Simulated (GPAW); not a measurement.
The system is CsPbBr3.

```
Pb Cs Br
1.0
     5.87000    0.00000    0.00000
     0.00000    5.87000    0.00000
     0.00000    0.00000    5.87000
Pb Cs Br
1 1 3
Direct
  0.50000 0.50000 0.50000
  0.00000 0.00000 0.00000
  0.50000 0.50000 0.00000
  0.50000 0.00000 0.50000
  0.00000 0.50000 0.50000
```

Measurements of this composition are mostly on another form, of space group No. 62.

* Program: GPAW 26.7.0
* Task: relaxation of cell and atoms
* Functional: PBEsol
* Dispersion: D3(BJ)
* Potentials or basis: PAW data sets generated in the run's folder for this functional
* Cutoff: 600 eV
* Basis: pw
* k mesh: 5 × 5 × 5
* Occupations: fermi-dirac, width 0.05 eV
* Spin: no spin polarisation

At the start: pressure -0.9 GPa; volume 40.45 Å³/atom.

**Question.** How do energy, volume and symmetry change on relaxing?

**Answer.** Over 3 steps the energy falls by 5.0 meV/atom and the volume is 38.65 Å³/atom (-4.5 %); space group Pm-3m (No. 221, to 0.05 Å).

The path:
| step | energy change (eV) | largest force (eV/Å) | pressure (GPa) | volume (Å³) |
| --- | --- | --- | --- | --- |
| 1 | 0.0000 | 0.0000 | -0.92 | 202.26 |
| 2 | -0.0022 | 0.0000 | -0.88 | 201.86 |
| 3 | -0.0248 | 0.0000 | 0.06 | 193.24 |

Final structure:
```
Pb Cs Br
1.0
     5.78140    0.00000    0.00000
     0.00000    5.78140    0.00000
     0.00000    0.00000    5.78140
Pb Cs Br
1 1 3
Direct
  0.50000 0.50000 0.50000
  0.00000 0.00000 0.00000
  0.50000 0.50000 0.00000
  0.50000 0.00000 0.50000
  0.00000 0.50000 0.50000
```

Caveat: the real-space grid changes only in steps as the cell moves.

The PBEsol+D3(BJ) cell relaxation behind this (5 atoms in its input) took 4.7 min of wall time on one thread of Intel Xeon at 2.5 GHz (Skylake/Cascade Lake). The host was shared, so the time is rough.
